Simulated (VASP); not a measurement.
Crystal: CaCo2As2.

```
As Co Ca
1.0
    -2.00436    2.00436    5.04701
     2.00436   -2.00436    5.04701
     2.00436    2.00436   -5.04701
As Co Ca
2 2 1
Direct
  0.63652 0.63652 0.00000
  0.36348 0.36348 0.00000
  0.25000 0.75000 0.50000
  0.75000 0.25000 0.50000
  0.00000 0.00000 0.00000
```

The cell is a database's computed one.

Base run:

- Program: VASP 6.6.1
- Functional: PBEsol
- Potentials or basis: VASP PAW PBE potentials, release 64 (As, Co, Ca_sv)
- Cutoff: 520 eV
- k mesh: 7 × 7 × 7
- Occupations: fermi-dirac, width 0.05 eV
- Spin: no spin polarisation

Its results: band gap on the k mesh none (metal or under the smearing width); pressure -2.9 GPa; largest force 0.091 eV/Å.

Problem. The run is repeated on the same cell with these changes: spin from no spin polarisation to collinear spin, ferrimagnetic start; further incar settings from ALGO = Fast; EDIFF = 1e-07; NBANDS = 27 to ALGO = Fast; EDIFF = 1e-07; NBANDS = 31. What comes out?

Solution. Band gap on the k mesh none (metal or under the smearing width); pressure -2.3 GPa; net moment 1.33 μB per cell; site moments As +0.00; Co +0.65; Ca +0.01 μB; largest force 0.146 eV/Å.

Caveats: the PAW data sets were made with another functional, which shifts forces and pressure a little.

Of two timed runs behind this (PBEsol single point; inputs of 5 atoms), the shorter took 3.1 min of wall time and the longer 5.3 min, on one MPI rank of Intel Xeon 6975P-C (Granite Rapids). Launch command: `mpirun -np 1 vasp_std > vasp.out`. The hosts were shared, so the times are rough.
